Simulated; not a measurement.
A plane-wave DFT run (scalar-relativistic PAW potentials unless the input names others): input and command.

```yaml
crystal:
  lattice:
    - [4.92186618, 0.0, 0.0]
    - [0.0, 4.92186618, 0.0]
    - [0.0, 0.0, 4.92186618]
  atoms:
    - { symbol: Ga, position: [0.0929779, 0.0929779, 0.0929779] }
    - { symbol: Ga, position: [0.4070221, 0.9070221, 0.5929779] }
    - { symbol: Ga, position: [0.9070221, 0.5929779, 0.4070221] }
    - { symbol: Ga, position: [0.5929779, 0.4070221, 0.9070221] }
    - { symbol: Pt, position: [0.39943358, 0.39943358, 0.39943358] }
    - { symbol: Pt, position: [0.10056642, 0.60056642, 0.89943358] }
    - { symbol: Pt, position: [0.60056642, 0.89943358, 0.10056642] }
    - { symbol: Pt, position: [0.89943358, 0.10056642, 0.60056642] }
basis:
  ecutwfc: 420
kpoints:
  mp_grid: { grid: [8, 8, 8] }
hamiltonian:
  xc: pbe
  pseudopotentials: { kind: nc }
scf:
  occupations: { method: gaussian, width: 0.1 }
  max_iter: 50
output:
  forces: true
  eigenvalues: true
  stress: true
magnetization:
  spin_polarized: true
  spin_orbit: true
```

```bash
dft run input.yaml --threads 1 --pin off --max-ram 2560MiB --backend cpu --events-out ev --progress --plain --runs-dir out
```

What will the program do with this input?

The program refuses it, because of spin-orbit coupling on scalar files and without noncollinear: true (magnetization: not typed → {"spin_polarized": true, "spin_orbit": true}; hamiltonian.pseudopotentials: not typed → {"kind": "nc"}). Without those keys it is accepted.

Abridged log:
```
Error: 2 input errors — fix all and re-run
  1. inconsistent input (magnetization.spin_orbit, magnetization.noncollinear): true requires noncollinear: true — spin–orbit coupling acts on 2-spinor wavefunctions; set both flags
  2. inconsistent input (magnetization.spin_orbit, hamiltonian.pseudopotentials.kind): true requires a fully-relativistic hamiltonian.pseudopotentials.kind (nc_fr or paw_fr), or kind: all_electron without datasets and paw, which then solves Dirac's equation on LAPW. paw_fr resolves this project's PAW files (source: dft) by j as it reads them
```